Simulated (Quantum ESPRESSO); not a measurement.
# LaSb (Fm-3m) in Quantum ESPRESSO: further runs, part 2 of 5

Quantum ESPRESSO 7.5. Earlier steps stand in the parts before.

### Step 3. Phonons, WC

Contents of pw.in:

```
&CONTROL
  calculation = 'scf'
  prefix = 'pwscf'
  outdir = './tmp'
  pseudo_dir = './pseudo'
  tprnfor = .true.
  tstress = .true.
  disk_io = 'low'
/
&SYSTEM
  ibrav = 0
  nat = 2
  ntyp = 2
  ecutwfc = 45
  ecutrho = 360
  nbnd = 20
  input_dft = 'wc'
  occupations = 'smearing'
  smearing = 'mv'
  degauss = 0.01469973
/
&ELECTRONS
  conv_thr = 4d-10
  electron_maxstep = 120
  mixing_beta = 0.5
/
ATOMIC_SPECIES
La   138.9055 la_pbe_v1.uspp.F.UPF
Sb   121.7600 sb_pbe_v1.4.uspp.F.UPF
CELL_PARAMETERS angstrom
   0.0000000000    3.2450000000    3.2450000000
   3.2450000000    0.0000000000    3.2450000000
   3.2450000000    3.2450000000    0.0000000000
ATOMIC_POSITIONS crystal
La     0.0000000000    0.0000000000    0.0000000000
Sb     0.5000000000    0.5000000000    0.5000000000
K_POINTS automatic
7 7 7 0 0 0
```

Contents of relax.in:

```
&CONTROL
  calculation = 'vc-relax'
  prefix = 'pwscf'
  outdir = './tmp'
  pseudo_dir = './pseudo'
  tprnfor = .true.
  tstress = .true.
  disk_io = 'low'
  nstep = 40
  forc_conv_thr = 0.0001
  etot_conv_thr = 1d-06
/
&SYSTEM
  ibrav = 0
  nat = 2
  ntyp = 2
  ecutwfc = 45
  ecutrho = 360
  nbnd = 20
  input_dft = 'wc'
  occupations = 'smearing'
  smearing = 'mv'
  degauss = 0.01469973
/
&ELECTRONS
  conv_thr = 4d-10
  electron_maxstep = 120
  mixing_beta = 0.5
/
&IONS
  ion_dynamics = 'bfgs'
/
&CELL
  cell_dynamics = 'bfgs'
  press = 0
  press_conv_thr = 0.2
/
ATOMIC_SPECIES
La   138.9055 la_pbe_v1.uspp.F.UPF
Sb   121.7600 sb_pbe_v1.4.uspp.F.UPF
CELL_PARAMETERS angstrom
   0.0000000000    3.2450000000    3.2450000000
   3.2450000000    0.0000000000    3.2450000000
   3.2450000000    3.2450000000    0.0000000000
ATOMIC_POSITIONS crystal
La     0.0000000000    0.0000000000    0.0000000000
Sb     0.5000000000    0.5000000000    0.5000000000
K_POINTS automatic
7 7 7 0 0 0
```

Contents of scf2.in:

```
&CONTROL
  calculation = 'scf'
  prefix = 'pwscf'
  outdir = './tmp'
  pseudo_dir = './pseudo'
  tprnfor = .true.
  tstress = .true.
  disk_io = 'low'
/
&SYSTEM
  ibrav = 0
  nat = 2
  ntyp = 2
  ecutwfc = 45
  ecutrho = 360
  nbnd = 20
  input_dft = 'wc'
  occupations = 'smearing'
  smearing = 'mv'
  degauss = 0.01469973
/
&ELECTRONS
  conv_thr = 1d-13
  electron_maxstep = 120
  mixing_beta = 0.5
  startingpot = 'file'
  startingwfc = 'file'
/
ATOMIC_SPECIES
La   138.9055 la_pbe_v1.uspp.F.UPF
Sb   121.7600 sb_pbe_v1.4.uspp.F.UPF
CELL_PARAMETERS angstrom
   0.0000000000    3.2278657805    3.2278657805
   3.2278657805    0.0000000000    3.2278657805
   3.2278657805    3.2278657805    0.0000000000
ATOMIC_POSITIONS crystal
La     0.0000000000    0.0000000000    0.0000000000
Sb     0.5000000000    0.5000000000    0.5000000000
K_POINTS automatic
7 7 7 0 0 0
```

Contents of ph.in:

```
phonons of LaSb
&INPUTPH
  prefix = 'pwscf'
  outdir = './tmp'
  tr2_ph = 1d-18
  fildyn = 'dyn'
  niter_ph = 90
  alpha_mix(1) = 0.4
/
0.0000000000 0.0000000000 0.0000000000
```

Contents of dynmat.in:

```
&INPUT
  fildyn = 'dyn'
  asr = 'crystal'
  filout = 'dynmat.disp'
  fileig = 'dynmat.eig'
/
```

Potentials or basis: GBRV 1.5 PBE.

Started as:

```bash
OMP_NUM_THREADS=1 mpirun -n 4 pw.x -nk 4 -in pw.in > pw.out
OMP_NUM_THREADS=1 mpirun -n 4 pw.x -nk 4 -in relax.in > relax.out
OMP_NUM_THREADS=1 mpirun -n 4 pw.x -nk 4 -in scf2.in > scf2.out
OMP_NUM_THREADS=1 mpirun -n 4 ph.x -nk 4 -in ph.in > ph.out
OMP_NUM_THREADS=1 mpirun -n 1 dynmat.x -in dynmat.in > dynmat.out
```

pw.out:

```text
This program is part of the open-source Quantum ESPRESSO suite
     for quantum simulation of materials; please cite
         "P. Giannozzi et al., J. Phys.:Condens. Matter 21 395502 (2009);
         "P. Giannozzi et al., J. Phys.:Condens. Matter 29 465901 (2017);
         "P. Giannozzi et al., J. Chem. Phys. 152 154105 (2020);
     in publications or presentations arising from this work. More details at

     IMPORTANT: XC functional enforced from input :
     Exchange-correlation= WC
                           (   1   4  11   4   0   0   0)
     Any further DFT definition will be discarded
     Please, verify this is what you really want

     Message from routine setup:
     using ibrav=0 with symmetry is DISCOURAGED, use correct ibrav instead

     K-points division:     npool     =       4
     Subspace diagonalization in iterative solution of the eigenvalue problem:
     a serial algorithm will be used

     G-vector sticks info
     --------------------
     sticks:   dense  smooth     PW     G-vecs:    dense   smooth      PW
[... 313 lines left out ...]
          k =-0.2020-0.4041 0.6061 (  2352 PWs)   bands (ev):
[... 13 lines left out ...]
   -22.8532 -17.9013 -17.8949 -17.8713 -17.8704 -17.8690  -6.6327  -6.6302
    -6.5275   1.6045   7.7326   8.2520   8.4319  11.2889  11.7469  12.0844
    12.1142  12.1689  12.2531  12.2598

     the Fermi energy is     9.6190 ev

!    total energy              =    -287.39638213 Ry
     estimated scf accuracy    <          2.9E-11 Ry
     smearing contrib. (-TS)   =       0.00043670 Ry
     internal energy E=F+TS    =    -287.39681883 Ry

     The total energy is F=E-TS. E is the sum of the following terms:
     one-electron contribution =     -97.53764563 Ry
     hartree contribution      =      61.82353581 Ry
     xc contribution           =     -93.01319246 Ry
     ewald contribution        =    -158.66951655 Ry

     convergence has been achieved in  11 iterations

     negative rho (up, down):  5.265E-02 0.000E+00

     Forces acting on atoms (cartesian axes, Ry/au):

     atom    1 type  1   force =     0.00000000   -0.00000000    0.00000000
     atom    2 type  2   force =    -0.00000000    0.00000000    0.00000000

     Total force =     0.000000     Total SCF correction =     0.000000

     Computing stress (Cartesian axis) and pressure

     negative rho (up, down):  5.265E-02 0.000E+00
          total   stress  (Ry/bohr**3)                   (kbar)     P=       -8.90
  -0.00006053  -0.00000000   0.00000000           -8.90       -0.00        0.00
  -0.00000000  -0.00006053   0.00000000           -0.00       -8.90        0.00
   0.00000000   0.00000000  -0.00006053            0.00        0.00       -8.90

=------------------------------------------------------------------------------=
   JOB DONE.
=------------------------------------------------------------------------------=
```

relax.out:

```text
This program is part of the open-source Quantum ESPRESSO suite
     for quantum simulation of materials; please cite
         "P. Giannozzi et al., J. Phys.:Condens. Matter 21 395502 (2009);
         "P. Giannozzi et al., J. Phys.:Condens. Matter 29 465901 (2017);
         "P. Giannozzi et al., J. Chem. Phys. 152 154105 (2020);
[... 1790 lines left out ...]
  -0.00000000   0.00000008  -0.00000000           -0.00        0.01       -0.00
  -0.00000000  -0.00000000   0.00000008           -0.00       -0.00        0.01

=------------------------------------------------------------------------------=
   JOB DONE.
=------------------------------------------------------------------------------=
```

It took 3.2 min on 4 MPI ranks of Arm Neoverse V2, shared host; peak memory 0.8 GiB.

Results:

```
Free energy                            : -3910.2294 eV
Relaxed volume                         : 33.63 Å³/atom
Relaxed cell                           : a = 4.565 Å, b = 4.565 Å, c = 4.565 Å, α = 60.00°, β = 60.00°, γ = 60.00°
Space group after relaxing (to 0.05 Å) : Fm-3m (No. 225)
Pressure after relaxing                : 0.0 GPa
Band gap on the k mesh                 : none (metal or under the smearing width)
Highest phonon frequency at Γ          : 119 cm⁻¹
```

Step by step:
| step | energy change (eV) | largest force (eV/Å) | pressure (GPa) | volume (Å³) |
| --- | --- | --- | --- | --- |
| 1 | 0.0000 | 0.0000 | -0.89 | 68.34 |
| 2 | -0.0015 | 0.0000 | -0.64 | 68.03 |
| 3 | -0.0028 | 0.0000 | -0.26 | 67.57 |
| 4 | -0.0030 | 0.0000 | 0.01 | 67.25 |
| 5 | -0.0030 | 0.0000 | 0.00 | 67.26 |

Final structure:
```
La Sb
1.0
     0.00000    3.22787    3.22787
     3.22787    0.00000    3.22787
     3.22787    3.22787    0.00000
La Sb
1 1
Direct
  0.00000 0.00000 0.00000
  0.50000 0.50000 0.50000
```

Levels at points of the mesh, in eV from the Fermi level:
```tsv
k point	band 11	band 12	band 13	band 14	band 15	band 16
(0.00, 0.00, 0.00)	0.34	0.34	0.34	1.33	1.33	1.33
```

Phonon frequencies in cm⁻¹ (negative: imaginary):
| q point | frequencies |
| --- | --- |
| (0.000, 0.000, 0.000) | 2 2 2 119 119 119 |

Optical modes at Γ, degenerate ones joined:
```
cm⁻¹  components  symmetry  active in
 119           3       T1u         IR
```

Caveat: the potentials were made for another functional, which shifts forces and pressure.

### Step 4. Phonons, BLYP

Changes to pw.in since step 3:

```diff
@@ -16,3 +16,3 @@
   nbnd = 20
-  input_dft = 'wc'
+  input_dft = 'blyp'
   occupations = 'smearing'
```

Changes to relax.in since step 3:

```diff
@@ -19,3 +19,3 @@
   nbnd = 20
-  input_dft = 'wc'
+  input_dft = 'blyp'
   occupations = 'smearing'
```

Changes to scf2.in since step 3:

```diff
@@ -16,3 +16,3 @@
   nbnd = 20
-  input_dft = 'wc'
+  input_dft = 'blyp'
   occupations = 'smearing'
@@ -32,5 +32,5 @@
 CELL_PARAMETERS angstrom
-   0.0000000000    3.2278657805    3.2278657805
-   3.2278657805    0.0000000000    3.2278657805
-   3.2278657805    3.2278657805    0.0000000000
+   0.0000000000    3.3365953688    3.3365953688
+   3.3365953688    0.0000000000    3.3365953688
+   3.3365953688    3.3365953688    0.0000000000
 ATOMIC_POSITIONS crystal
```

ph.in is that of step 3.

dynmat.in is that of step 3.

Potentials or basis: GBRV 1.5 PBE.

Started as:

```bash
OMP_NUM_THREADS=1 mpirun -n 4 pw.x -nk 4 -in pw.in > pw.out
OMP_NUM_THREADS=1 mpirun -n 4 pw.x -nk 4 -in relax.in > relax.out
OMP_NUM_THREADS=1 mpirun -n 4 pw.x -nk 4 -in scf2.in > scf2.out
OMP_NUM_THREADS=1 mpirun -n 4 ph.x -nk 4 -in ph.in > ph.out
OMP_NUM_THREADS=1 mpirun -n 1 dynmat.x -in dynmat.in > dynmat.out
```

pw.out:

```text
This program is part of the open-source Quantum ESPRESSO suite
     for quantum simulation of materials; please cite
         "P. Giannozzi et al., J. Phys.:Condens. Matter 21 395502 (2009);
         "P. Giannozzi et al., J. Phys.:Condens. Matter 29 465901 (2017);
         "P. Giannozzi et al., J. Chem. Phys. 152 154105 (2020);
     in publications or presentations arising from this work. More details at

     IMPORTANT: XC functional enforced from input :
     Exchange-correlation= BLYP
                           (   1   3   1   3   0   0   0)
     Any further DFT definition will be discarded
     Please, verify this is what you really want

     Message from routine setup:
     using ibrav=0 with symmetry is DISCOURAGED, use correct ibrav instead

     K-points division:     npool     =       4
     Subspace diagonalization in iterative solution of the eigenvalue problem:
     a serial algorithm will be used

     G-vector sticks info
     --------------------
     sticks:   dense  smooth     PW     G-vecs:    dense   smooth      PW
     Sum        1879     931    283                53377    18883    3119

     Using Slab Decomposition

     bravais-lattice index     =            0
     lattice parameter (alat)  =       8.6722  a.u.
     unit-cell volume          =     461.1802 (a.u.)^3
     number of atoms/cell      =            2
     number of atomic types    =            2
     number of electrons       =        26.00
     number of Kohn-Sham states=           20
     kinetic-energy cutoff     =      45.0000  Ry
[... 192 lines left out ...]
     Davidson diagonalization with overlap
     ethr =  1.14E-11,  avg # of iterations =  3.3

     negative rho (up, down):  4.930E-02 0.000E+00

     End of self-consistent calculation

          k = 0.0000 0.0000 0.0000 (  2397 PWs)   bands (ev):

   -22.3882 -17.2301 -17.2301 -17.2018 -17.2018 -17.2018  -5.9814  -5.9814
    -5.9814   1.3472  10.5132  10.5132  10.5132  11.6401  11.6401  11.6401
    12.2932  12.2932  12.3699  12.7169

          k = 0.1010 0.1010-0.1010 (  2340 PWs)   bands (ev):
[... 85 lines left out ...]
   -22.3686 -17.2293 -17.2231 -17.2023 -17.1989 -17.1988  -6.2007  -6.1041
    -6.0628   1.9719   8.9135   9.2524   9.7316  10.8511  12.4987  12.5190
    12.5774  12.5880  12.6809  12.7896

          k = 0.4041 0.2020 0.0000 (  2359 PWs)   bands (ev):

   -22.3734 -17.2309 -17.2288 -17.2017 -17.2001 -17.1999  -6.1825  -6.0609
    -6.0035   2.1305   8.0252   9.1374   9.4199  11.5283  12.4402  12.4709
    12.5174  12.6026  12.6609  12.7252

          k =-0.2020-0.4041 0.6061 (  2352 PWs)   bands (ev):
[... 13 lines left out ...]
   -22.3681 -17.2307 -17.2246 -17.2010 -17.2002 -17.1988  -6.1568  -6.1540
    -6.0569   2.1816   8.4249   8.9736   9.0961  11.9056  12.2672  12.5315
    12.5586  12.6055  12.6809  12.6982

     the Fermi energy is    10.2825 ev

!    total energy              =    -287.10162935 Ry
     estimated scf accuracy    <          1.1E-11 Ry
     smearing contrib. (-TS)   =       0.00039005 Ry
     internal energy E=F+TS    =    -287.10201939 Ry

     The total energy is F=E-TS. E is the sum of the following terms:
     one-electron contribution =     -97.87911085 Ry
     hartree contribution      =      62.23938379 Ry
     xc contribution           =     -92.79277578 Ry
     ewald contribution        =    -158.66951655 Ry

     convergence has been achieved in  11 iterations

     negative rho (up, down):  4.930E-02 0.000E+00

     Forces acting on atoms (cartesian axes, Ry/au):

     atom    1 type  1   force =     0.00000000    0.00000000    0.00000000
     atom    2 type  2   force =     0.00000000    0.00000000    0.00000000

     Total force =     0.000000     Total SCF correction =     0.000000

     Computing stress (Cartesian axis) and pressure

     negative rho (up, down):  4.930E-02 0.000E+00
          total   stress  (Ry/bohr**3)                   (kbar)     P=       46.40
   0.00031543  -0.00000000   0.00000000           46.40       -0.00        0.00
   0.00000000   0.00031543   0.00000000            0.00       46.40        0.00
   0.00000000   0.00000000   0.00031543            0.00        0.00       46.40

=------------------------------------------------------------------------------=
   JOB DONE.
=------------------------------------------------------------------------------=
```

relax.out:

```text
This program is part of the open-source Quantum ESPRESSO suite
     for quantum simulation of materials; please cite
         "P. Giannozzi et al., J. Phys.:Condens. Matter 21 395502 (2009);
         "P. Giannozzi et al., J. Phys.:Condens. Matter 29 465901 (2017);
         "P. Giannozzi et al., J. Chem. Phys. 152 154105 (2020);
[... 464 lines left out ...]
   0.00000000  -0.00000169   0.00000000            0.00       -0.25        0.00
   0.00000000   0.00000000  -0.00000169            0.00        0.00       -0.25

=------------------------------------------------------------------------------=
   JOB DONE.
=------------------------------------------------------------------------------=
```

scf2.out:

```text
This program is part of the open-source Quantum ESPRESSO suite
     for quantum simulation of materials; please cite
         "P. Giannozzi et al., J. Phys.:Condens. Matter 21 395502 (2009);
         "P. Giannozzi et al., J. Phys.:Condens. Matter 29 465901 (2017);
         "P. Giannozzi et al., J. Chem. Phys. 152 154105 (2020);
[... 310 lines left out ...]
   0.00000000  -0.00000172  -0.00000000            0.00       -0.25       -0.00
   0.00000000  -0.00000000  -0.00000172            0.00       -0.00       -0.25

=------------------------------------------------------------------------------=
   JOB DONE.
=------------------------------------------------------------------------------=
```

It took 3.9 min on 4 MPI ranks of Arm Neoverse V2, shared host; peak memory 0.84 GiB.

What came out:

* Free energy: -3906.2995 eV
* Relaxed volume: 37.15 Å³/atom
* Relaxed cell: a = 4.719 Å, b = 4.719 Å, c = 4.719 Å, α = 60.00°, β = 60.00°, γ = 60.00°
* Space group after relaxing (to 0.05 Å): Fm-3m (No. 225)
* Pressure after relaxing: 0.0 GPa
* Band gap on the k mesh: none (metal or under the smearing width)
* Highest phonon frequency at Γ: 100 cm⁻¹

Step by step:
```
step  energy change (eV)  largest force (eV/Å)  pressure (GPa)  volume (Å³)
   1              0.0000                0.0000            4.64        68.34
   2             -0.0396                0.0000            3.18        69.97
   3             -0.0672                0.0000            1.72        71.79
   4             -0.0801                0.0000            0.15        74.06
   5             -0.0802                0.0000            0.01        74.28
   6             -0.0802                0.0000            0.00        74.29
```

Final structure:
```
La Sb
1.0
     0.00000    3.33660    3.33660
     3.33660    0.00000    3.33660
     3.33660    3.33660    0.00000
La Sb
1 1
Cartesian
  0.0000 0.0000 0.0000
  3.3366 3.3366 3.3366
```

Levels at points of the mesh, in eV from the Fermi level:
```
           k point  band 11  band 12  band 13  band 14  band 15  band 16
(0.00, 0.00, 0.00)     0.14     0.14     0.14     1.30     1.30     1.30
```

Phonon frequencies in cm⁻¹ (negative: imaginary):
| q point | frequencies |
| --- | --- |
| (0.000, 0.000, 0.000) | 19 19 19 100 100 100 |

Optical modes at Γ, degenerate ones joined:
| cm⁻¹ | components | symmetry | active in |
| --- | --- | --- | --- |
| 100 | 3 | T1u | IR |

Caveat: the potentials were made for another functional, which shifts forces and pressure.

(Part 2 of 5 ends here.)
